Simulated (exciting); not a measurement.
# BiSb (R3m) in exciting: notebook

One crystal, BiSb, is run at these levels: PBEsol; tasks: single point.

All numbers are computed with exciting sodium; they aren't measurements. Logs are shortened: lines on timing, memory, paths and dates and some standing lists are left out, and cuts for length are marked.

### 1 Starting point

It takes space group R3m (No. 160, trigonal). The conventional cell has a = 4.453 Å, b = 4.453 Å, c = 11.925 Å, α = 90.00°, β = 90.00°, γ = 120.00°. Around Bi (site symmetry 3m) lie 3 Sb at 3.01 Å. Around Sb (site symmetry 3m) lie 3 Bi at 3.01 Å.

The cell comes from a database or a generator and needn't be the stable form of this composition.

### 2 Single point, PBEsol

File input.xml:

```xml
<input>
  <title>BiSb</title>
  <structure speciespath="./" tshift="false">
    <crystal scale="1">
      <basevect>4.207089028269 2.428963982985 7.511943991724</basevect>
      <basevect>-4.207089028269 2.428963982985 7.511943991724</basevect>
      <basevect>0.000000000000 -4.857927965971 7.511943991724</basevect>
    </crystal>
    <species speciesfile="Bi.xml" rmt="2.3">
      <atom coord="0.231967490000 0.231967490000 0.231967490000"/>
    </species>
    <species speciesfile="Sb.xml" rmt="2.3">
      <atom coord="0.768031160000 0.768031160000 0.768031160000"/>
    </species>
  </structure>
  <groundstate do="fromscratch" ngridk="5 5 5" rgkmax="8" gmaxvr="14" lmaxapw="10" lmaxmat="10" lmaxvr="8" xctype="GGA_PBE_SOL" stype="Gaussian" swidth="0.00036749" nempty="10" ValenceRelativity="iora*" epsengy="1e-05" epspot="1e-05" maxscl="60" tforce="true" outputlevel="low"/>
</input>
```

Potentials or basis: all-electron LAPW+lo, shipped species files, valence relativity iora*.

On the command line:

```sh
> OMP_NUM_THREADS=1 exciting_smp
```

INFO.OUT:

```text
================================================================================
EXCITING SODIUM started
[... 10 lines left out ...]

 Lattice vectors (cartesian) :
      4.2070890283      2.4289639830      7.5119439917
     -4.2070890283      2.4289639830      7.5119439917
      0.0000000000     -4.8579279660      7.5119439917

 Reciprocal lattice vectors (cartesian) :
      0.7467378590      0.4311293039      0.2788086685
     -0.7467378590      0.4311293039      0.2788086685
      0.0000000000     -0.8622586078      0.2788086685

 Unit cell volume                           :     460.5813719586
 Brillouin zone volume                      :       0.5385589356

 Species :    1 (Bi)
     parameters loaded from                 :    Bi.xml
     name                                   :    bismuth

     atomic positions (lattice) :
       1 :   0.23196749  0.23196749  0.23196749

 Species :    2 (Sb)
     parameters loaded from                 :    Sb.xml
     name                                   :    antimony

     atomic positions (lattice) :
       1 :   0.76803116  0.76803116  0.76803116

 Total number of atoms per unit cell        :       2

 Spin treatment                             :    spin-unpolarised

 Number of Bravais lattice symmetries       :      12
 Number of crystal symmetries               :       6

 k-point grid                               :       5    5    5
 Total number of k-points                   :      35
 k-point set is reduced with crystal symmetries

 R^MT_min * |G+k|_max (rgkmax)              :       8.00000000

 G-vector grid sizes                        :      40    40    40
 Total number of G-vectors                  :   21315

 Total nuclear charge                       :    -134.00000000
 Total electronic charge                    :     134.00000000

 Number of empty states                     :      10
 Total number of valence states             :      26

 Exchange-correlation type                  :      22
     PBEsol, Phys. Rev. Lett. 100, 136406 (2008)
     Generalised gradient approximation (GGA)

 Smearing scheme                            :    Gaussian
 Smearing width                             :       0.00036749

++++++++++++++++++++++++++++++++++++++++++++++++++++++++++++++++++++++++++++++++
+ Ending initialization                                                        +
++++++++++++++++++++++++++++++++++++++++++++++++++++++++++++++++++++++++++++++++

********************************************************************************
* Groundstate module started                                                   *
********************************************************************************
 Output level for this task is set to low

++++++++++++++++++++++++++++++++++++++++++++++++++++++++++++++++++++++++++++++++
[... 5 lines left out ...]
+ SCF iteration number :    1                                                  +
++++++++++++++++++++++++++++++++++++++++++++++++++++++++++++++++++++++++++++++++
 Total energy                               :    -28050.20695785
 _______________________________________________________________
 Fermi energy                               :         0.22447202
 DOS at Fermi energy (states/Ha/cell)       :         0.00000000
 Electron charge: Core leakage              :         0.01198547

 Estimated fundamental gap                  :         0.01434703
        valence-band maximum at   34      0.8000  0.8000  0.6000
     conduction-band minimum at    3      0.4000  0.0000  0.0000
[... 230 lines left out ...]
 RMS change in effective potential (target) :  0.164680E-08  ( 0.100000E-04)
 Absolute change in total energy   (target) :  0.585194E-06  ( 0.100000E-04)
 Charge distance                   (target) :  0.611054E-09  ( 0.100000E-04)
 Abs. change in max-nonIBS-force   (target) :  0.830139E-07  ( 0.500000E-04)

++++++++++++++++++++++++++++++++++++++++++++++++++++++++++++++++++++++++++++++++
| Convergency criteria checked for the last 2 iterations                       +
| Convergence targets achieved. Performing final SCF iteration                 +
++++++++++++++++++++++++++++++++++++++++++++++++++++++++++++++++++++++++++++++++
 Total energy                               :    -28056.66032557
 _______________________________________________________________
 Fermi energy                               :         0.21254929
 DOS at Fermi energy (states/Ha/cell)       :         0.00000000
 Electron charge: Core leakage              :         0.01181158

 Estimated fundamental gap                  :         0.01192648
        valence-band maximum at   34      0.8000  0.8000  0.6000
     conduction-band minimum at    3      0.4000  0.0000  0.0000

++++++++++++++++++++++++++++++++++++++++++++++++++++++++++++++++++++++++++++++++
+ Self-consistent loop stopped                                                 +
++++++++++++++++++++++++++++++++++++++++++++++++++++++++++++++++++++++++++++++++
 STATE.OUT is written

--------------------------------------------------------------------------------
- Writing atomic positions and forces                                          -
--------------------------------------------------------------------------------

 Atomic positions (lattice) :
 atom     1  Bi  :     0.23196749    0.23196749    0.23196749
 atom     2  Sb  :     0.76803116    0.76803116    0.76803116

 Total atomic forces including IBS (cartesian) :
 atom     1  Bi  :    -0.00000000    0.00000000   -0.00030110
 atom     2  Sb  :     0.00000000   -0.00000000    0.00030110

 Atomic force components including IBS (cartesian) :
 atom     1  Bi  :    -0.00000000    0.00000000   -0.02621176   HF force
                 :    -0.00000000    0.00000000   -0.37126124   core correction
                 :     0.00000000   -0.00000000    0.39717189   IBS correction
 atom     2  Sb  :     0.00000000   -0.00000000    0.02621176   HF force
                 :     0.00000000   -0.00000000    0.37126124   core correction
                 :    -0.00000000    0.00000000   -0.39717189   IBS correction

********************************************************************************
* Groundstate module stopped                                                   *
********************************************************************************

================================================================================
| EXCITING SODIUM stopped                                                      =
================================================================================
```

Wall time 1.9 min (1 thread of Arm Neoverse V1, shared host); peak memory 0.16 GiB.

What came out:

```
Free energy            : -763460.6209 eV
Largest force          : 0.015 eV/Å
Band gap on the k mesh : 0.32 eV, indirect (least direct gap 0.62 eV)
```

Forces on the atoms (eV/Å):
```
Bi   0.000  0.000 -0.015
Sb   0.000  0.000  0.015
```

Caveat: rgkmax is low for these elements, so energy differences scatter by about 1 meV per atom; spin-orbit coupling is left out, which as a rule narrows the gap of such compounds by several tenths of an eV; an odd mesh through Γ misses points on the zone boundary, where band edges often lie.

[end of part 1 of 2]
